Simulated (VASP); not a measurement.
# Various systems under 3 functionals: relaxed cell and band gap

VASP 6.6.1; each system has one starting cell and one k mesh. ENCUT: 600 eV.

Volume (Å³/atom):

| System | Space group | k mesh | OFR2 | TASK | rMS-B86bl |
|---|---|---|---|---|---|
| CdO | Fm-3m | 8 × 8 × 8 | 13.02 | 14.04 | 13.52 |
| Si | Fd-3m | 7 × 7 × 7 | 19.97 | 21.01 | 20.36 |
| InP | F-43m | 6 × 6 × 6 | 25.46 | 24.39 | 26.24 |
| HgTe | F-43m | 6 × 6 × 6 | 34.72 | 40.29 | 35.40 |

Gap, path and mesh (eV):

| System | Space group | k mesh | OFR2 | TASK | rMS-B86bl |
|---|---|---|---|---|---|
| CdO | Fm-3m | 8 × 8 × 8 | 0.00 | 0.64 | 0.00 |
| Si | Fd-3m | 7 × 7 × 7 | 0.69 | 1.10 | 0.94 |
| InP | F-43m | 6 × 6 × 6 | 0.75 | 2.23 | 0.82 |
| HgTe | F-43m | 6 × 6 × 6 | 0.00 | 0.00 | 0.00 |

Limits: A zero or tiny gap at this level doesn't show that the crystal is a metal; noted under OFR2: functionals of the density's Laplacian are noisy on the grid, so small differences in pressure and volume may be numerical; spin-orbit coupling is left out, which matters most with heavy elements; noted under TASK: TASK was built for band gaps, and its volumes can be far off.

## Input for CdO under TASK

INCAR.step1:
```
ALGO = Normal
EDIFF = 1E-5
ENCUT = 600
GGA = PE
GGA_COMPAT = F
ISIF = 2
ISMEAR = 0
KPAR = 2
LASPH = T
LCHARG = F
LREAL = F
LWAVE = T
NELM = 150
PREC = Accurate
SIGMA = 0.02
```

INCAR.step2:
```
ALGO = Normal
EDIFF = 1E-7
EDIFFG = -0.005
ENCUT = 600
GGA_COMPAT = F
IBRION = 2
ISIF = 3
ISMEAR = 0
ISTART = 1
KPAR = 2
LASPH = T
LCHARG = F
LMIXTAU = T
LREAL = F
LWAVE = F
NELM = 150
NSW = 60
PREC = Accurate
SIGMA = 0.02
XC = TASK_X PW92_C
```

INCAR.step3, as INCAR.step2 but for:
```
- ISTART = 1
- NSW = 60
+ NSW = 40
```

INCAR.step4, as INCAR.step3 but for:
```
- EDIFFG = -0.005
- IBRION = 2
- ISIF = 3
- NSW = 40
+ ISIF = 2
+ NBANDS = 16
```

KPOINTS:
```
k-points
0
Gamma
  8 8 8
```

KPOINTS_OPT:
```
path GXWKGLUWLK,UX
8
line-mode
reciprocal
 0.0000000000  0.0000000000  0.0000000000  G
 0.5000000000  0.0000000000  0.5000000000  X

 0.5000000000  0.0000000000  0.5000000000  X
 0.5000000000  0.2500000000  0.7500000000  W

 0.5000000000  0.2500000000  0.7500000000  W
 0.3750000000  0.3750000000  0.7500000000  K

 0.3750000000  0.3750000000  0.7500000000  K
[... 10 lines left out ...]

 0.5000000000  0.2500000000  0.7500000000  W
 0.5000000000  0.5000000000  0.5000000000  L

 0.5000000000  0.5000000000  0.5000000000  L
 0.3750000000  0.3750000000  0.7500000000  K

 0.6250000000  0.2500000000  0.6250000000  U
 0.5000000000  0.0000000000  0.5000000000  X
```

POSCAR.step1:
```
CdO
1.0
    0.0000000000      2.3495000000      2.3495000000
    2.3495000000      0.0000000000      2.3495000000
    2.3495000000      2.3495000000      0.0000000000
Cd O
1 1
Direct
    0.0000000000      0.0000000000      0.0000000000
    0.5000000000      0.5000000000      0.5000000000
```

Commands (each step's output is kept before the next begins):
```
cat potpaw_PBE.64/Cd/POTCAR potpaw_PBE.64/O/POTCAR > POTCAR
cp INCAR.step1 INCAR
cp POSCAR.step1 POSCAR
mpirun -np 2 vasp_std > vasp.out
cp INCAR.step2 INCAR
mpirun -np 2 vasp_std > vasp.out
cp CONTCAR POSCAR
rm WAVECAR CHG
cp INCAR.step3 INCAR
mpirun -np 2 vasp_std > vasp.out
cp CONTCAR POSCAR
rm WAVECAR CHG
cp INCAR.step4 INCAR
mpirun -np 2 vasp_std > vasp.out
```

Run times: 12 timed runs behind this (inputs of 2 atoms) took 79 s to 13 min of wall time each (median 3.5 min), on 2 MPI ranks of various Intel Xeon processors. The hosts were shared, so the times are rough.
